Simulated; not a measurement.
Method: DFT PBE, scalar-relativistic, plane waves, PAW.

Plane waves to 420 eV, a k mesh through Γ of 6×6×6 on the computed 3-atom cell and Gaussian smearing (0.02 eV); no spin polarisation.

Structure with the computed forces (eV/Å) in the last three columns:

```xyz
3
Lattice="2.9765 -4.2089 0.0130 2.9765 4.2089 0.0130 -1.0448 0.0000 4.8166" Properties=species:S:1:pos:R:3:forces:R:3 pbc="T T T" pressure_GPa=5.14
C     2.8780    0.0000    1.4414  -12.0530    0.0000   -9.3070
S     0.8827    0.0000    4.7083    1.1990    0.0000    4.3730
Te    4.4568    0.0000    2.0017   10.8540    0.0000    4.9340
```

Stress tensor (GPa, compression positive):

```
20.77  0.00  5.87
 0.00 -0.20  0.00
 5.87  0.00 -5.14
```

 The cell holds molecules, and where no dispersion correction was added their binding is poorly described.

The PBE single point behind this (3 atoms in its input) took 7.3 s of wall time on one thread (processor not recorded). The program was a development build.
